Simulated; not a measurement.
## ThTe, one cell by several methods

```yaml
crystal:
  lattice:
    - [3.82700, 0.00000, 0.00000]
    - [0.00000, 3.82700, 0.00000]
    - [0.00000, 0.00000, 3.82700]
  atoms:
    - { symbol: Th, position: [0.00000, 0.00000, 0.00000] }
    - { symbol: Te, position: [0.50000, 0.50000, 0.50000] }
```

Atom numbers follow the list: Th1, Te2.

The cell is COD entry 9008792, as deposited and not checked against the literature; nothing was relaxed.

Spin–orbit coupling is left out, though it moves levels of the heavy atoms by tenths of an eV or more.

All numbers are computed: DFT, PBEsol, PAW with the program's default frozen-core files, scalar-relativistic; DFT, PBEsol, all-electron LAPW, scalar-relativistic.

For PAW: a Γ-centred 9×9×9 k mesh, Fermi–Dirac smearing of 0.05 eV, cutoff 420 eV, no spin polarisation; the PAW files were made with PBE, and the program remakes their frozen cores for this functional. LAPW targets a basis error of 0.5 meV/atom. The runs share mesh, smearing and spin set-up. Plane-wave (PAW) pressures include the program's estimate of the Pulay term.

Stress and pressure are positive in compression.

Levels count from the Fermi level.

PAW results:

```json
{"quantity": "pressure (GPa)", "PAW": "-1.88"}
{"quantity": "highest filled level at R (eV)", "PAW": "-5.890"}
{"quantity": "lowest empty level at R (eV)", "PAW": "1.463"}
{"quantity": "highest filled level at Γ (eV)", "PAW": "-1.989"}
{"quantity": "lowest empty level at Γ (eV)", "PAW": "1.341"}
```

What does all-electron LAPW give for the same quantities?


```json
{"quantity": "pressure (GPa)", "LAPW": "-1.82"}
{"quantity": "highest filled level at R (eV)", "LAPW": "-5.890"}
{"quantity": "lowest empty level at R (eV)", "LAPW": "1.474"}
{"quantity": "highest filled level at Γ (eV)", "LAPW": "-1.989"}
{"quantity": "lowest empty level at Γ (eV)", "LAPW": "1.352"}
```

Timing: of two timed runs behind this (inputs of 2 atoms), the shorter took 12 s of wall time and the longer 16 s, on one thread of AMD EPYC 7571 (where recorded). Some hosts were shared, and the program was a development build.
